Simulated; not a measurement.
# MoSeS: reference runs

Reference runs on MoSeS: the cell as given and a disturbed copy.

Everything below comes from runs of the program. Logs are shortened: lines on timing, memory, paths and dates and some standing lists are left out, and cuts for length are marked.

## (1) The structure

The cell holds a slab with vacuum, 6 atoms: a = 3.250 Å, b = 3.250 Å, c = 22.182 Å, α = 90.00°, β = 90.00°, γ = 120.00°.

## (2) Single point, PBEsol

input.yaml reads:

```yaml
crystal:
  lattice:
    - [3.2498074647, 0.0, 0.0]
    - [-1.6249037323, 2.8144158218, 0.0]
    - [0.0, 0.0, 22.1820353282]
  atoms:
    - { symbol: Mo, position: [0.6666666667, 0.3333333333, 0.4502804] }
    - { symbol: Mo, position: [0.3333333333, 0.6666666667, 0.15159088] }
    - { symbol: Se, position: [0.3333333333, 0.6666666667, 0.3745676] }
    - { symbol: Se, position: [0.3333333333, 0.6666666667, 0.52593652] }
    - { symbol: S, position: [0.6666666667, 0.3333333333, 0.22068462] }
    - { symbol: S, position: [0.6666666667, 0.3333333333, 0.08254398] }
hamiltonian:
  xc: pbesol
  pseudopotentials: { kind: paw }
kpoints:
  mp_grid: { grid: [9, 9, 2] }
scf:
  occupations: { method: fermi_dirac, width: 0.05 }
output:
  forces: true
  stress: true
  eigenvalues: true
  write_density: true
  write_potential: true
  elf: true
  volumetric_format: npy
```

Potentials or basis: built-in PAW.

On the command line:

```console
> dft run input.yaml --threads 2 --pin off --max-ram 5632MiB --backend cpu --events-out ev --progress --plain --runs-dir out
```

Standard output:

```text
Warning: RAYON_NUM_THREADS=2 ignored (pool sized by the plan → 2); use --threads N
Engine: dft, aarch64-unknown-linux-gnu
Pseudopotentials: kind: paw
Pseudopotential: Mo, paw, valence charge 14, recommended cutoff 420 eV (normal), Mo.paw
Pseudopotential: Se, paw, valence charge 16, recommended cutoff 420 eV (normal), Se.paw
Pseudopotential: S, paw, valence charge 6, recommended cutoff 420 eV (normal), S.paw
Functional definition: PBEsol
  exchange = pbesol_x
  correlation = pbesol_c
Crystal: 6 atoms, lattice volume = 202.884 Å³
Basis set: ecut = 420 eV, 4035 PW (Γ), exchange–correlation on 48×48×300 points (8 copies of the dense FFT grid, shifted against one another)
Bands: 44, of which v1, the nominal top of the filled ones, is band 36 counted from 1 (35 counted from 0)
Symmetry: 6 space group operations
Space group: P3m1 (ITA 156), of the structure as read, at distance tolerance 5.9e-5 Å
k-points: 24 of 162 (time reversal used)
Non-local potential: Mo, projectors of the file, l = 0: 3, l = 1: 2, l = 2: 2, l = 3: 1
Non-local potential: Se, projectors of the file, l = 0: 2, l = 1: 2, l = 2: 3, l = 3: 1
Non-local potential: S, projectors of the file, l = 0: 2, l = 1: 2, l = 2: 2
PAW form: soft (Blöchl's): semilocal exchange-correlation on the pseudo side does not see the compensation charge
PAW frozen core: Mo, regenerated for the run's functional, and the local potential with it (the file was generated under x = pbe(κ = 0.804, μ = 0.2195149727645171), c = pbe(β = 0.06672455060314922))
PAW frozen core: Se, regenerated for the run's functional, and the local potential with it (the file was generated under x = pbe(κ = 0.804, μ = 0.2195149727645171), c = pbe(β = 0.06672455060314922))
PAW frozen core: S, regenerated for the run's functional, and the local potential with it (the file was generated under x = pbe(κ = 0.804, μ = 0.2195149727645171), c = pbe(β = 0.06672455060314922))
PAW one-centre angular grid: Mo, 590 points (default); XC on 64 Gauss nodes
[... 20 lines left out ...]
SCF converged after 11 iterations
Free energy (F): -22418.060185 eV
Harris-Foulkes:  -22418.060185 eV  (|F-HF|=1.57e-9)
Internal energy: -22418.060147 eV  (E = F + TS)
E sigma→0 (E₀):  -22418.060166 eV
Entropy (-TS):   -0.000038 eV (-0.006 meV/atom)
Fermi energy:    4.432057 eV
--- Per-component energies (eV) ---
  E_band       = -1512.788023
  E_kinetic    = 1332.758601
  E_local      = -50077.560067  (includes V_loc(G=0)·N_el)
  E_nonlocal   = -838.701439
  E_hartree    = 24381.913438
  E_xc         = -764.286069
  E_vxc        = -828.576718  (∫ρ·V_xc dr)
  E_paw        = -11191.513502  (= ΣΔE_a)
  E_vpaw       = 135.484605  (= ΣTr[D̂ρ^β])
  E_aug_tail   = -0.001122  (compensation charges beyond the density's cutoff)
  E_ewald      = 14736.770615
  E_core_change = 2.559398  (= ΣΔE_core)
  E_smearing   = -0.000038  (= −TS)
  E_closure    = 0.000000  (closes the sum)
  Σ components = -22418.060185   (vs F -22418.060185, Δ=0.00e0)
--- Forces (eV/Å), atoms counted from 1 ---
  atom   1  Mo     0.00000000     0.00000000    -0.00486434
  atom   2  Mo    -0.00000000    -0.00000000    -0.00337188
  atom   3  Se    -0.00000000     0.00000000     0.12050061
  atom   4  Se    -0.00000000     0.00000000    -0.14717510
  atom   5  S      0.00000000     0.00000000    -0.13987580
  atom   6  S      0.00000000     0.00000000     0.17478025
  max |Σ_I F_I| component: 6.27e-6 eV/Å
--- Stress (GPa, compression-positive) ---
       -2.292914      -0.000000       0.000000
       -0.000000      -2.292914      -0.000000
        0.000000      -0.000000      -0.900462
  P = ⅓ Tr σ = -1.8288 GPa (-18.288 kbar)
--- Band table (eV; the first three rows and the last of 24) ---
  k-point 0: bands = ["-57.4110", "-56.6081", "-43.3434", "-43.3434", "-43.3356", "-43.3356", "-43.3045", "-43.3045", "-43.2941", "-43.2941", "-43.2892", "-43.2778", "-31.5424", "-31.4023", "-31.4023", "-30.8266", "-30.5842", "-30.5842", "-10.5371", "-10.3311", "-9.3392", "-9.1259", "-2.1416", "-1.4852", "0.6327", "0.6327", "1.5292", "1.7430", "1.7430", "2.0031", "2.0031", "2.3936", "3.0286", "3.0286", "3.4908", "3.9754", "6.0266", "6.0266", "6.3623", "6.3623", "7.1031", "7.1031", "7.3354", "7.3354"]
  k-point 1: bands = ["-57.4110", "-56.6081", "-43.3434", "-43.3434", "-43.3356", "-43.3356", "-43.3045", "-43.3045", "-43.2941", "-43.2941", "-43.2892", "-43.2778", "-31.5424", "-31.4023", "-31.4023", "-30.8266", "-30.5842", "-30.5842", "-10.5371", "-10.3311", "-9.3392", "-9.1259", "-2.1416", "-1.4852", "0.6327", "0.6327", "1.5292", "1.7430", "1.7430", "2.0031", "2.0031", "2.3936", "3.0286", "3.0286", "3.4908", "3.9754", "6.0266", "6.0266", "6.3623", "6.3623", "7.1031", "7.1031", "7.3354", "7.3354"]
  k-point 2: bands = ["-57.4076", "-56.6048", "-43.3434", "-43.3428", "-43.3356", "-43.3350", "-43.3046", "-43.3045", "-43.2943", "-43.2942", "-43.2890", "-43.2775", "-31.5353", "-31.4391", "-31.4107", "-30.8187", "-30.6204", "-30.5924", "-10.3697", "-10.1523", "-9.2403", "-9.0608", "-1.9549", "-1.2732", "0.2774", "0.8088", "0.9339", "1.4872", "1.5584", "1.6077", "2.1835", "2.4272", "2.7475", "3.1443", "3.4464", "3.7946", "5.8572", "6.0212", "6.1685", "6.3254", "6.6339", "6.6876", "7.0725", "7.3496"]
  k-point 23: bands = ["-57.3786", "-56.5762", "-43.3407", "-43.3403", "-43.3328", "-43.3324", "-43.3061", "-43.3054", "-43.2957", "-43.2950", "-43.2865", "-43.2750", "-31.6357", "-31.5964", "-31.4737", "-30.8132", "-30.7764", "-30.7500", "-8.6013", "-8.3861", "-8.0978", "-8.0684", "-1.8584", "-1.1511", "-1.0608", "-0.6397", "-0.5822", "-0.1375", "-0.0532", "0.5388", "0.7617", "0.9604", "1.4931", "1.8477", "3.3288", "4.0772", "4.7808", "5.7341", "6.3851", "6.7438", "6.8103", "7.2764", "7.9855", "8.6541"]
```

v_z.tsv:

```text
# z_ang	v_es[eV]	v_tot_of_output_density[eV]	v_es_of_output_density[eV]
# format = dft-planar-average/11
# xc	pbesol
# density_cutoff_ev	1680
# datasets	Mo=:simpson_from_first_knot:soft:shift=-753884	Se=:simpson_from_first_knot:soft:shift=-935943	S=:simpson_from_first_knot:soft:shift=-322627
# lattice	3.249807465	-0.000000000	0.000000000
# lattice	-1.624903732	2.814415822	0.000000000
# lattice	0.000000000	0.000000000	22.182035328
# sites	6
# site	42	1.624903732	0.938138607	9.988135740
# site	42	0.000000000	1.876277215	3.362594256
# site	34	0.000000000	1.876277215	8.308671736
# site	34	0.000000000	1.876277215	11.666342467
# site	16	1.624903732	0.938138607	4.895234037
# site	16	1.624903732	0.938138607	1.830993480
0.000000	9.310222e0	6.248336e0	9.310019e0
0.147880	9.221568e0	5.657463e0	9.221368e0
0.295760	9.080029e0	4.904296e0	9.079831e0
0.443641	8.850166e0	3.947383e0	8.849969e0
0.591521	8.482482e0	2.762461e0	8.482285e0
0.739401	7.889314e0	1.274192e0	7.889115e0
[... 142 lines left out ...]
21.886275	9.398833e0	7.036027e0	9.398618e0
22.034155	9.364547e0	6.693742e0	9.364339e0
```

Wall time 16 s (2 threads of Arm Neoverse V1, shared host); peak memory 0.5 GiB.

Results:

```
Free energy            : -22418.0602 eV
Largest force          : 0.175 eV/Å
Band gap on the k mesh : 0.70 eV, direct
```

Forces in eV/Å, atoms in the order of the input:
```
Mo   0.000  0.000 -0.005
Mo   0.000  0.000 -0.003
Se   0.000  0.000  0.121
Se   0.000  0.000 -0.147
S    0.000  0.000 -0.140
S    0.000  0.000  0.175
```

Caveat: odd divisions of the mesh miss points on the zone boundary, where band edges often lie, so the gap on the mesh can be too wide; the PAW data sets come from PBE, with cores solved anew for the run's functional, which leaves a small shift of forces and pressure.

## (3) Single point, PBEsol (atoms moved at random, drawn with an rms of 0.05 Å)

input.yaml reads:

```yaml
crystal:
  lattice:
    - [3.2498074647, 0.0, 0.0]
    - [-1.6249037323, 2.8144158218, 0.0]
    - [0.0, 0.0, 22.1820353282]
  atoms:
    - { symbol: Mo, position: [0.671439, 0.330464, 0.449203] }
    - { symbol: Mo, position: [0.342624, 0.644222, 0.151854] }
    - { symbol: Se, position: [0.327816, 0.668941, 0.37305] }
    - { symbol: Se, position: [0.333785, 0.666024, 0.525758] }
    - { symbol: S, position: [0.648798, 0.33347, 0.219384] }
    - { symbol: S, position: [0.677401, 0.335101, 0.08193] }
hamiltonian:
  xc: pbesol
  pseudopotentials: { kind: paw }
kpoints:
  mp_grid: { grid: [9, 9, 2] }
scf:
  occupations: { method: fermi_dirac, width: 0.05 }
output:
  forces: true
  stress: true
  eigenvalues: true
```

Potentials or basis: built-in PAW.

On the command line:

```console
> dft run input.yaml --threads 2 --pin off --max-ram 5632MiB --backend cpu --events-out ev --progress --plain --runs-dir out
```

Run time: 32 s. Hardware: 2 threads of Arm Neoverse V1, shared host; peak memory 0.76 GiB.

Results (log left out):

```
Free energy            : -22417.9066 eV
Largest force          : 2.261 eV/Å
Band gap on the k mesh : 0.65 eV, direct
```

Forces in eV/Å, atoms in the order of the input:
```
Mo  -0.511  0.174  0.145
Mo  -1.594  1.285 -0.960
Se   0.347 -0.117  0.275
Se   0.163 -0.058 -0.451
S    1.284 -0.712  0.636
S    0.311 -0.571  0.355
```

Stress tensor (GPa, compression positive):
```
-1.95 -0.25  0.89
-0.25 -2.44 -0.07
 0.89 -0.07 -0.81
```

Levels at points of the mesh, in eV from the valence-band top:
| k point | band 34 | band 35 | band 36 | band 37 | band 38 | band 39 |
| --- | --- | --- | --- | --- | --- | --- |
| (0.00, 0.00, 0.00) | -0.89 | -0.65 | -0.09 | 1.36 | 1.96 | 2.40 |
| (0.00, 0.00, -0.50) | -0.89 | -0.65 | -0.09 | 1.36 | 1.96 | 2.40 |

Caveat: odd divisions of the mesh miss points on the zone boundary, where band edges often lie, so the gap on the mesh can be too wide; the PAW data sets come from PBE, with cores solved anew for the run's functional, which leaves a small shift of forces and pressure.
